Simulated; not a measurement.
WTe₂ (P6_3/mmc) from a database structure, relaxed with r2SCAN+rVV10, was run under altered settings. All numbers are computed, without spin polarisation but where a row says otherwise.

```xyz
6
Lattice="3.5392 0.0000 0.0000 -1.7696 3.0650 0.0000 0.0000 0.0000 14.2059" Properties=species:S:1:pos:R:3 pbc="T T T"
Te    0.0000    2.0434   12.4539
Te    1.7696    1.0217    1.7520
Te    1.7696    1.0217    5.3509
Te    0.0000    2.0434    8.8550
W     0.0000    2.0434    3.5515
W     1.7696    1.0217   10.6545
```

The base run's other keys:
```yaml
kpoints:
  mp_grid: { grid: [6, 6, 2] }
hamiltonian:
  xc: pbesol
scf:
  occupations: { method: fixed }
  n_extra_bands: 5
```

It takes 7 iterations with 2981 plane waves at 420 eV and 14 k points, and leaves a mean stress of -1.57 GPa. The gap over this mesh is 0.951 eV. It ran on 4 threads of Intel(R) Xeon(R) Processor @ 2.50GHz (Skylake/Cascade Lake), on a shared host.

Outcomes, with energy and stress as changes against the base:
```
                               setting            outcome  ΔF (meV/atom)  Δ mean stress (GPa)  gap on the mesh (eV)  iterations  wall time
scf.occupations: methfessel_paxton 0.2          converged            0.0                 0.00                 0.951           7      5.2 s
     scf.occupations: fermi_dirac 0.05          converged            0.0                 0.00                 0.951           7      5.3 s
                      basis.xc_grid: 3          converged            0.0                 0.00                 0.951           7      7.2 s
          hamiltonian.dispersion: d3bj          converged           -511                -3.28                 0.951           7        7 s
           scf.eigensolver.kind: dense            refused              –                    –                     –           –     0.96 s
      scf.mixing.preconditioner: resta          converged            0.0                 0.00                 0.951           7      6.4 s
                  scf.n_extra_bands: 0          converged            0.0                 0.00                 0.951           7        7 s
                      basis.xc_grid: 1          converged            0.0                 0.00                 0.951           7      6.9 s
                    basis.ecutwfc: 250  converged, warned           +732                +0.34                 0.945           8      4.4 s
  scf.convergence.dr2_threshold: 1e-12          converged            0.0                 0.00                 0.951          11      8.4 s
    scf.occupations: fermi_dirac 0.001          converged            0.0                 0.00                 0.951           7      7.4 s
                   basis.ecutwfc: -100            refused              –                    –                     –           –     0.43 s
                    basis.ecutwfc: 120  converged, warned        +113439               -10.25                 0.068           9      3.4 s
```
A dash marks a value that wasn't obtained or can't be compared. Stress is positive in compression. The base took 5.8 s.

- hamiltonian.dispersion: d3bj. The free energy moves by -511 meV an atom, the mean stress by -3.28 GPa and the gap on the mesh by 0.000 eV (to 0.951). A pairwise correction adds to energy, forces and stress and leaves the bands alone.
- scf.eigensolver.kind: dense. It is rejected at once. Error: memory limit exceeded: the `scf loop` phase needs 5.32 GiB against the run's memory maximum of 4.50 GiB; largest carriers: dense eigenproblem work in flight 2.81 GiB, dense eigenproblem matrices 1.89 GiB, unmodelled-tail allowance 0.36 GiB, projector tables 0.11 GiB, ion tables 0.04 GiB […]
- basis.ecutwfc: 250. 1375 plane waves in place of 2981. The free energy moves by +732 meV an atom, the mean stress by +0.34 GPa and the gap on the mesh by -0.006 eV (to 0.945). The basis is too small: these are errors of the cutoff. Warned: cutoff below recommended.
- basis.ecutwfc: -100. The program doesn't start. Error: invalid value for `basis.ecutwfc`: must be finite and > 0; got -100 eV
- basis.ecutwfc: 120. 463 plane waves in place of 2981. The free energy moves by +113439 meV an atom, the mean stress by -10.25 GPa and the gap on the mesh by -0.883 eV (to 0.068). The basis is too small: these are errors of the cutoff. Warned: cutoff below recommended.

Within 1 meV an atom, 0.1 GPa and 0.005 eV of the base stay: scf.occupations: methfessel_paxton 0.2; scf.occupations: fermi_dirac 0.05; basis.xc_grid: 3; scf.mixing.preconditioner: resta; scf.n_extra_bands: 0; basis.xc_grid: 1; scf.convergence.dr2_threshold: 1e-12; scf.occupations: fermi_dirac 0.001.

No spin-orbit coupling is included; it can move band edges with weight on the heavy atoms by tenths of an eV.

Gaps or overlaps of about a tenth of an eV are at the limit of these meshes: between the points read a gap can be smaller or closed.
